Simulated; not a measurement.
Nb3Si: the effect of functional

Crystal: Nb3Si.

```
Nb Si
1.0
     4.19168    0.00000    0.00000
     0.00000    4.19168    0.00000
     0.00000    0.00000    4.19168
Nb Si
3 1
Direct
  0.50000 0.50000 0.00000
  0.50000 0.00000 0.50000
  0.00000 0.50000 0.50000
  0.00000 0.00000 0.00000
```

The cell isn't the ideal one: volume scaled by 0.98.

Alike in all runs:

```yaml
Program: an electronic-structure code
Task: single point
Potentials_or_basis: built-in PAW
Cutoff: "420 eV (not typed: the program's choice for these potentials)"
k_mesh: 6 × 6 × 6
Occupations: fermi-dirac, width 0.05 eV
Spin: no spin polarisation
```

```tsv
functional	pressure (GPa)
LDA	-20.8
PBE	?
PBEsol	-17.8
```

Task: What does the run with functional PBE give?

Result: Pressure -13.1 GPa.

Caveats: the PAW data sets come from PBE, with cores solved anew for the run's functional, which leaves a small shift of forces and pressure (some runs).

Wall time of the runs with 4 atoms in the input: LDA single point, 1.8 s; PBE single point, 1.9 s; PBEsol single point, 2.4 s. They ran on one thread of Intel Xeon at 2.3 GHz. Each time covers all that its run computed. The hosts were shared, so the times are rough. The program was a development build.
